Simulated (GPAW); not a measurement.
The system is SnSeS.

```
CELL_PARAMETERS angstrom
3.76020 0.00000 0.00000
-1.88010 3.25643 0.00000
0.00000 0.00000 6.36403
ATOMIC_POSITIONS crystal
Sn 0.33333 0.66667 0.00765
Se 0.00000 0.00000 0.75771
S 0.66667 0.33333 0.23464
```

The cell comes from a database or a generator and needn't be the stable form of this composition.

Base run:

| Item | Value |
| --- | --- |
| Program | GPAW 26.7.0 |
| Functional | PBEsol |
| Potentials or basis | PAW data sets generated in the run's folder for this functional |
| Cutoff | 600 eV |
| Basis | pw |
| k mesh | 8 × 8 × 4 |
| Occupations | fermi-dirac, width 0.05 eV |
| Spin | no spin polarisation |

Its results: band gap on the k mesh 0.94 eV, indirect (least direct gap 1.32 eV); pressure -0.9 GPa; largest force 0.027 eV/Å.

Question: The run is repeated on the same cell with these changes: spin from no spin polarisation to spin-orbit coupling, no magnetisation. What comes out?

Answer: Band gap on the k mesh 0.79 eV, indirect (least direct gap 1.18 eV); pressure -0.9 GPa; largest force 0.027 eV/Å.

Spin-orbit coupling splits the band edges, which narrows the gap.

Caveats: this functional lacks dispersion, which binds the layers, so the pressure and a relaxed spacing across them are unreliable; spin-orbit coupling is left out, which moves the levels of the heavy elements (some runs); spin-orbit coupling was added after a scalar SCF, so levels and gaps hold it while energy, forces, pressure and moments don't (some runs); this program's spin-orbit splittings come out too wide for heavy elements (some runs).

Not every run made on this cell is shown here.

Wall-clock times with 3 atoms in the input: PBEsol single point, 51 s on one thread of Arm Neoverse V1; PBEsol band structure, 53 s on one thread of AMD EPYC 9R45 (Zen 5). The times give a sense of scale, and aren't a controlled comparison. The hosts were shared, so the times are rough.
